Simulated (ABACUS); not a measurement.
# TaC (Fm-3m) in ABACUS: further runs, part 2 of 2

ABACUS 3.10.1. The steps go on from the part before.

**3. Equation of state, PBE, spin-orbit coupling, no magnetisation, 10.33 Å³/atom (volume scaled by 0.94)**

Input file INPUT:

```
INPUT_PARAMETERS
suffix              TaC
calculation         scf
basis_type          lcao
pseudo_dir          ./
orbital_dir         ./
symmetry            0
dft_functional      pbe
ecutwfc             132
pseudo_rcut         10
nspin               4
nbands              40
ks_solver           genelpa
smearing_method     fd
smearing_sigma      0.00367493
scf_thr             1e-07
scf_nmax            100
mixing_type         broyden
mixing_beta         0.4
cal_force           1
cal_stress          1
noncolin            0
lspinorb            1
out_mul             1
```

Input file STRU:

```
ATOMIC_SPECIES
Ta 180.9479 Ta.upf
C 12.0110 C.upf

NUMERICAL_ORBITAL
Ta_confined-atom_7au_3s2p2d2f.orb
C_confined-atom_6au_2s2p1d.orb

LATTICE_CONSTANT
1.8897261246

LATTICE_VECTORS
0.0000000000 2.1776199197 2.1776199197
2.1776199197 0.0000000000 2.1776199197
2.1776199197 2.1776199197 0.0000000000

ATOMIC_POSITIONS
Cartesian

Ta
0.0
1
0.0000000000 0.0000000000 0.0000000000 1 1 1

C
0.0
1
2.1776199197 2.1776199197 2.1776199197 1 1 1
```

Input file KPT:

```
K_POINTS
0
Gamma
6 6 6 0 0 0
```

Potentials or basis: PseudoDojo NC FR 0.4 PBE stringent, DZP LCAO (the cutoffs set its grid).

The run is started by

```console
OMP_NUM_THREADS=1 mpirun -np 4 abacus > log
```

running log:

```text
ABACUS v3.10.1

               Atomic-orbital Based Ab-initio Computation at UStc

 ------------------------------------------------------------------------------------

 READING GENERAL INFORMATION
                           global_out_dir = OUT.TaC/
                           global_in_card = INPUT
                               pseudo_dir = ./
[... 8 lines left out ...]

 READING ATOM TYPE 1
                               atom label = Ta
                      L=0, number of zeta = 3
                      L=1, number of zeta = 2
                      L=2, number of zeta = 2
                      L=3, number of zeta = 2
             number of atom for this type = 1
               magnetization of element 1 = [ 0, 0, 0 ]

 READING ATOM TYPE 2
                               atom label = C
                      L=0, number of zeta = 2
                      L=1, number of zeta = 2
                      L=2, number of zeta = 1
             number of atom for this type = 1
               magnetization of element 2 = [ 0, 0, 0 ]

                        TOTAL ATOM NUMBER = 2
CARTESIAN COORDINATES ( UNIT =       1.889726124600 Bohr ).
    atom                   x                   y                   z     mag                  vx                  vy                  vz
tauc_Ta1            0.0000000000        0.0000000000        0.0000000000  0.0000        0.0000000000        0.0000000000        0.0000000000
tauc_C1            2.1776199197        2.1776199197        2.1776199197  0.0000        0.0000000000        0.0000000000        0.0000000000

                          Volume (Bohr^3) = 139.371
                             Volume (A^3) = 20.6526

 Lattice vectors: (Cartesian coordinate: in unit of a_0)
                   +0            +2.17762            +2.17762
             +2.17762                  +0            +2.17762
             +2.17762            +2.17762                  +0
 Reciprocal vectors: (Cartesian coordinate: in unit of 2 pi/a_0)
            -0.229608           +0.229608           +0.229608
            +0.229608           -0.229608           +0.229608
            +0.229608           +0.229608           -0.229608
 The esolver type has been set to : ksdft_lcao

                PAO radial cut off (Bohr) = 10

 Read in pseudopotential file is Ta.upf
                     pseudopotential type = NC
          exchange-correlation functional = PBE
                 nonlocal core correction = 1
                        valence electrons = 27
                                     lmax = 3
                           number of zeta = 8
                     number of projectors = 14
                           L of projector = 0
                           L of projector = 0
[... 6 lines left out ...]
                           L of projector = 2
                           L of projector = 2
                           L of projector = 3
                           L of projector = 3
                           L of projector = 3
                           L of projector = 3
                PAO radial cut off (Bohr) = 10

 Read in pseudopotential file is C.upf
                     pseudopotential type = NC
          exchange-correlation functional = PBE
                 nonlocal core correction = 1
                        valence electrons = 4
                                     lmax = 1
[... 132 lines left out ...]
   longest nonlocal projector rcut (Bohr) = 2.34
                     search radius (Bohr) = 18.7
              searching radius is (Bohr)) = 18.7
         searching radius unit is (Bohr)) = 1.89
                         PeriodicBoundary = 1
                        Radius(unit:lat0) = 9.89
                                   glayer = [ 5, 5, 5 ]
                             glayer_minus = [ 4, 4, 4 ]

Find the coordinate range of the input atom(unit:lat0).
                                  min_tau = [ -17.4, -17.4, -17.4 ]
                                  max_tau = [ 19.6, 19.6, 19.6 ]
                                BoxNumber = [ 9, 9, 9 ]

 SETUP EXTENDED REAL SPACE GRID FOR GRID INTEGRATION
                          real space grid = [ 45, 45, 45 ]
                 big cell numbers in grid = [ 15, 15, 15 ]
             meshcell numbers in big cell = [ 3, 3, 3 ]
                        extended fft grid = [ 23, 23, 23 ]
                dimension of extened grid = [ 62, 62, 62 ]
                            UnitCellTotal = 125
              Atom number in sub-FFT-grid = 2
    Local orbitals number in sub-FFT-grid = 92
                                ParaV.nnr = 191652
                                 init_chg = atomic

 LCAO ALGORITHM --------------- ION=   1  ELEC=   1--------------------------------
total magnetism (Bohr mag/cell)	-2.14379e-15	2.08694e-16	1.09491e-15
       absolute magnetism (Bohr mag/cell) = 6.71384e-15

 Density error is 0.0784809353518
----------------------------------------------------------
     Energy           Rydberg                 eV
----------------------------------------------------------
 E_KohnSham     -660.1459282685      -8981.7461359504
 E_Harris       -670.6439031232      -9124.5784114352
 E_Fermi        1.9042226165         25.9082778447
----------------------------------------------------------
[... 109 lines left out ...]
 Density error is 9.57428132996e-09
----------------------------------------------------------
     Energy           Rydberg                 eV
----------------------------------------------------------
 E_KohnSham     -660.2704992978      -8983.4410117548
 E_KS(sigma->0) -660.2701310079      -8983.4360009133
 E_Harris       -660.2704995093      -8983.4410146327
 E_band         7.5004246416         102.0485125454
 E_one_elec     -299.5689112482      -4075.8441366322
 E_Hartree      192.1950162076       2614.9473476260
 E_xc           -109.2736119856      -1486.7437640451
 E_Ewald        -443.6222556917      -6035.7904370207
 E_entropy(-TS) -0.0007365798        -0.0100216829
 E_descf        0.0000000000         0.0000000000
 E_exx          0.0000000000         0.0000000000
 E_Fermi        1.8905172186         25.7218063405
----------------------------------------------------------

 charge density convergence is achieved
 final etot is -8983.4410118 eV
 EFERMI = 25.72180634 eV

 STATE ENERGY(eV) AND OCCUPATIONS    NSPIN == 4
 1/216 kpoint (Cartesian) = 0.0000 0.0000 0.0000 (884 pws)
       1       -43.2721     0.00462963
       2       -43.2721     0.00462963
       3       -15.2947     0.00462963
       4       -15.2947     0.00462963
       5       -6.71034     0.00462963
       6       -6.71034     0.00462963
[... 242 lines left out ...]
      39        29.9218    1.53205e-39
      40        29.9218    1.53205e-39

[... levels at 210 further k points ...]

-------------------------------------------------------------------------------------------
       Total Magnetism (uB)                    x                    y                    z
-------------------------------------------------------------------------------------------
                        Ta1         0.0000000000         0.0000000000         0.0000000000
                         C1         0.0000000000         0.0000000000         0.0000000000
-------------------------------------------------------------------------------------------

-------------------------------------------------------------------------------------------
       Total Magnetism (uB)       Magnitude (uB)       Polar (degree)     Azimuth (degree)
-------------------------------------------------------------------------------------------
                        Ta1         0.0000000000                 -nan         0.0000000000
                         C1         0.0000000000                 -nan         0.0000000000
-------------------------------------------------------------------------------------------

 correction force for each atom along direction 1 is 4.41438e-13
 correction force for each atom along direction 2 is 1.55920e-13
 correction force for each atom along direction 3 is 1.57722e-13
------------------------------------------------------------------------------------------
 TOTAL-FORCE (eV/Angstrom)
------------------------------------------------------------------------------------------
                       Ta1         0.0000000000         0.0000000000         0.0000000000
                        C1         0.0000000000         0.0000000000         0.0000000000
------------------------------------------------------------------------------------------

----------------------------------------------------------------
 TOTAL-STRESS (KBAR)
----------------------------------------------------------------
       295.4738583593         0.0000000002         0.0000000003
         0.0000000002       295.4738583601         0.0000000003
         0.0000000003         0.0000000003       295.4738583616
----------------------------------------------------------------
 TOTAL-PRESSURE: 295.473858 KBAR

 --------------------------------------------
 !FINAL_ETOT_IS -8983.4410117547613481 eV
 --------------------------------------------
```

Results:

| Property | Result |
| --- | --- |
| Free energy | -8983.4410 eV |
| Pressure | 29.5 GPa |
| Band gap on the k mesh | none (metal or under the smearing width) |
| Mulliken charges | Ta +0.79; C -0.79 e |

Caveat: the k mesh is coarse (spacing up to 0.42 Å⁻¹), so the values aren't converged; the atomic orbitals were generated for these runs and aren't a published set; Mulliken charges move with the basis; the basis of atomic orbitals isn't converged, which shifts pressures, moduli and gaps.

**4. Equation of state, PBE, spin-orbit coupling, no magnetisation, 10.77 Å³/atom (volume scaled by 0.98)**

INPUT is that of step 3.

Input file STRU:

```
ATOMIC_SPECIES
Ta 180.9479 Ta.upf
C 12.0110 C.upf

NUMERICAL_ORBITAL
Ta_confined-atom_7au_3s2p2d2f.orb
C_confined-atom_6au_2s2p1d.orb

LATTICE_CONSTANT
1.8897261246

LATTICE_VECTORS
0.0000000000 2.2080800874 2.2080800874
2.2080800874 0.0000000000 2.2080800874
2.2080800874 2.2080800874 0.0000000000

ATOMIC_POSITIONS
Cartesian

Ta
0.0
1
0.0000000000 0.0000000000 0.0000000000 1 1 1

C
0.0
1
2.2080800874 2.2080800874 2.2080800874 1 1 1
```

KPT is that of step 3.

The run is started by

```console
OMP_NUM_THREADS=1 mpirun -np 4 abacus > log
```

Results (log left out):

```yaml
Free_energy: -8983.5574 eV
Pressure: 13.4 GPa
Band_gap_on_the_k_mesh: none (metal or under the smearing width)
Mulliken_charges: Ta +0.76; C -0.76 e
```

Caveat: the k mesh is coarse (spacing up to 0.41 Å⁻¹), so the values aren't converged; the atomic orbitals were generated for these runs and aren't a published set; Mulliken charges move with the basis; the basis of atomic orbitals isn't converged, which shifts pressures, moduli and gaps.

**5. Equation of state, PBE, spin-orbit coupling, no magnetisation, 11.21 Å³/atom (volume scaled by 1.02)**

INPUT is that of step 4.

Input file STRU:

```
ATOMIC_SPECIES
Ta 180.9479 Ta.upf
C 12.0110 C.upf

NUMERICAL_ORBITAL
Ta_confined-atom_7au_3s2p2d2f.orb
C_confined-atom_6au_2s2p1d.orb

LATTICE_CONSTANT
1.8897261246

LATTICE_VECTORS
0.0000000000 2.2377222834 2.2377222834
2.2377222834 0.0000000000 2.2377222834
2.2377222834 2.2377222834 0.0000000000

ATOMIC_POSITIONS
Cartesian

Ta
0.0
1
0.0000000000 0.0000000000 0.0000000000 1 1 1

C
0.0
1
2.2377222834 2.2377222834 2.2377222834 1 1 1
```

KPT is that of step 4.

The run is started by

```console
OMP_NUM_THREADS=1 mpirun -np 4 abacus > log
```

The run converged. Its results:

```
Free energy            : -8983.5936 eV
Pressure               : -0.2 GPa
Band gap on the k mesh : none (metal or under the smearing width)
Mulliken charges       : Ta +0.73; C -0.73 e
```

Caveat: the k mesh is coarse (spacing up to 0.41 Å⁻¹), so the values aren't converged; the atomic orbitals were generated for these runs and aren't a published set; Mulliken charges move with the basis; the basis of atomic orbitals isn't converged, which shifts pressures, moduli and gaps.

**6. Equation of state, PBE, spin-orbit coupling, no magnetisation, 11.64 Å³/atom (volume scaled by 1.06)**

INPUT is that of step 5.

Input file STRU:

```
ATOMIC_SPECIES
Ta 180.9479 Ta.upf
C 12.0110 C.upf

NUMERICAL_ORBITAL
Ta_confined-atom_7au_3s2p2d2f.orb
C_confined-atom_6au_2s2p1d.orb

LATTICE_CONSTANT
1.8897261246

LATTICE_VECTORS
0.0000000000 2.2665993042 2.2665993042
2.2665993042 0.0000000000 2.2665993042
2.2665993042 2.2665993042 0.0000000000

ATOMIC_POSITIONS
Cartesian

Ta
0.0
1
0.0000000000 0.0000000000 0.0000000000 1 1 1

C
0.0
1
2.2665993042 2.2665993042 2.2665993042 1 1 1
```

KPT is that of step 5.

Potentials or basis: PseudoDojo NC FR 0.4 PBE stringent, DZP LCAO (the cutoffs set its grid).

The run is started by

```console
OMP_NUM_THREADS=1 mpirun -np 4 abacus > log
```

Results (log left out):

```
Free energy            : -8983.5605 eV
Pressure               : -11.6 GPa
Band gap on the k mesh : none (metal or under the smearing width)
Mulliken charges       : Ta +0.71; C -0.71 e
```

Caveat: the k mesh is coarse (spacing up to 0.40 Å⁻¹), so the values aren't converged; the atomic orbitals were generated for these runs and aren't a published set; Mulliken charges move with the basis; the basis of atomic orbitals isn't converged, which shifts pressures, moduli and gaps.

**7. Equation of state, PBE, spin-orbit coupling, no magnetisation**

No new run: the results of the series are fitted here.

Results:

| Property | Result |
| --- | --- |
| Equilibrium volume | 11.20 Å³/atom |
| Bulk modulus | 322 GPa |
| Pressure derivative of the bulk modulus | 2.7 (rough: it moves with the points fitted) |

Energy against volume, from the lowest point:
```csv
volume (Å³/atom),energy (meV/atom)
10.326,76.31
10.766,18.10
11.205,0.00
11.645,16.55
```

Caveat: the k mesh is coarse (spacing up to 0.41 Å⁻¹), so the values aren't converged; the atomic orbitals were generated for these runs and aren't a published set; the fit is doubtful: noisy points or a state that changes with volume; the basis of atomic orbitals isn't converged, which shifts pressures, moduli and gaps.

**8. Band structure, r2SCAN**

Input file INPUT:

```
INPUT_PARAMETERS
suffix              TaC
calculation         nscf
basis_type          lcao
pseudo_dir          ./
orbital_dir         ./
symmetry            -1
dft_functional      MGGA_X_R2SCAN+MGGA_C_R2SCAN
ecutwfc             100.0
pseudo_rcut         10
nspin               1
nbands              26
ks_solver           genelpa
smearing_method     fd
smearing_sigma      0.00367493
scf_thr             1e-07
scf_nmax            100
mixing_type         broyden
mixing_beta         0.7
mixing_tau          1
init_chg            file
out_band            1
```

Input file STRU:

```
ATOMIC_SPECIES
Ta 180.9479 Ta_ONCV_PBE-1.2.upf
C 12.0110 C_ONCV_PBE-1.2.upf

NUMERICAL_ORBITAL
Ta_confined-atom_7au_3s2p2d2f.orb
C_confined-atom_6au_2s2p1d.orb

LATTICE_CONSTANT
1.8897261246

LATTICE_VECTORS
-2.2230000000 0.0000000000 2.2230000000
0.0000000000 2.2230000000 2.2230000000
-2.2230000000 2.2230000000 0.0000000000

ATOMIC_POSITIONS
Direct

Ta
0.0
1
0.0000000000 0.0000000000 0.0000000000 1 1 1

C
0.0
1
0.5000000000 0.5000000000 0.5000000000 1 1 1
```

Input file KPT:

```
K_POINTS
12
Line
0.00000000 0.00000000 0.00000000 10 // G
0.50000000 0.00000000 0.50000000 10 // X
0.50000000 0.25000000 0.75000000 10 // W
0.37500000 0.37500000 0.75000000 10 // K
0.00000000 0.00000000 0.00000000 10 // G
0.50000000 0.50000000 0.50000000 10 // L
0.62500000 0.25000000 0.62500000 10 // U
0.50000000 0.25000000 0.75000000 10 // W
0.50000000 0.50000000 0.50000000 10 // L
0.37500000 0.37500000 0.75000000 1 // K
0.62500000 0.25000000 0.62500000 10 // U
0.50000000 0.00000000 0.50000000 1 // X
```

Potentials or basis: SG15 ONCV 1.2 PBE, DZP LCAO (the cutoffs set its grid).

The run is started by

```console
OMP_NUM_THREADS=1 mpirun -np 4 abacus > log
```

Levels at the corners of the path, in eV from the Fermi level:
| point | band 13 | band 14 | band 15 | band 16 | band 17 | band 18 |
| --- | --- | --- | --- | --- | --- | --- |
| Γ | -1.48 | -1.48 | -1.48 | -0.42 | -0.42 | -0.42 |
| X | -4.88 | -4.65 | -1.84 | -1.84 | 2.45 | 3.87 |
| W | -5.48 | -5.23 | -5.23 | 1.65 | 1.65 | 3.88 |
| K | -6.11 | -5.16 | -4.05 | -0.56 | 2.98 | 3.94 |
| Γ | -1.48 | -1.48 | -1.48 | -0.42 | -0.42 | -0.42 |
| L | -8.97 | -5.77 | -5.77 | 2.59 | 2.59 | 3.86 |
| U | -6.11 | -5.16 | -4.05 | -0.56 | 2.98 | 3.94 |
| W | -5.48 | -5.23 | -5.23 | 1.65 | 1.65 | 3.88 |
| L | -8.97 | -5.77 | -5.77 | 2.59 | 2.59 | 3.86 |
| K | -6.11 | -5.16 | -4.05 | -0.56 | 2.98 | 3.94 |
| U | -6.11 | -5.16 | -4.05 | -0.56 | 2.98 | 3.94 |
| X | -4.88 | -4.65 | -1.84 | -1.84 | 2.45 | 3.87 |

Caveat: the atomic orbitals were generated for these runs and aren't a published set; the density is read from an earlier self-consistent run, whose mesh may be coarse; the potentials were made for another functional, which shifts forces and pressure; spin-orbit coupling is left out, which moves the levels of the heavy elements; the basis of atomic orbitals isn't converged, which shifts pressures, moduli and gaps.
